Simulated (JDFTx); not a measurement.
HgF2:

```xyz
3
Lattice="0.0000 2.7700 2.7700 2.7700 0.0000 2.7700 2.7700 2.7700 0.0000" Properties=species:S:1:pos:R:3 pbc="T T T"
Hg    0.0000    0.0000    0.0000
F     4.1550    4.1550    4.1550
F     1.3850    1.3850    1.3850
```

- Program: JDFTx 1.7.0 (patched build)
- Task: single point
- Functional: PBEsol
- Potentials or basis: PseudoDojo-SR-PBEsol-0.4.1-standard with smoothed tails
- Cutoff: 1143 eV
- Density cutoff: 9143 eV
- k mesh: 8 × 8 × 8
- Occupations: fermi-dirac, width 0.05 eV
- Spin: no spin polarisation

On this cell: pressure -0.4 GPa; largest force zero by symmetry; band gap on the k mesh 0.80 eV, direct.

The same run follows on a disturbed copy (atoms moved at random, drawn with an rms of 0.05 Å):

```
CELL_PARAMETERS angstrom
0.00000 2.77000 2.77000
2.77000 0.00000 2.77000
2.77000 2.77000 0.00000
ATOMIC_POSITIONS crystal
Hg 0.98158 0.00135 0.00099
F 0.75541 0.74849 0.74728
F 0.25598 0.25760 0.24330
```

Task: What changes?

Result: The energy moves by +5.5 meV/atom; pressure 0.0 GPa; largest force 0.355 eV/Å; band gap on the k mesh 0.77 eV, direct.

Forces in eV/Å, atoms in the order of the input:
```
Hg  -0.054  0.206  0.284
F    0.019 -0.112 -0.085
F    0.035 -0.093 -0.199
```

Stress tensor (GPa, compression positive):
```
 0.07 -0.07 -0.06
-0.07 -0.03  0.25
-0.06  0.25 -0.11
```

Caveats: spin-orbit coupling is left out, which moves the levels of the heavy elements.

Timing: of two timed runs behind this (PBEsol single point; inputs of 3 atoms), the shorter needed 67 s of wall time and the longer 9.8 min, on one thread of Intel Xeon 6975P-C (Granite Rapids). Launch command: `jdftx -c 1 -i HgF2.in -o HgF2.out`. The hosts were shared with other jobs.
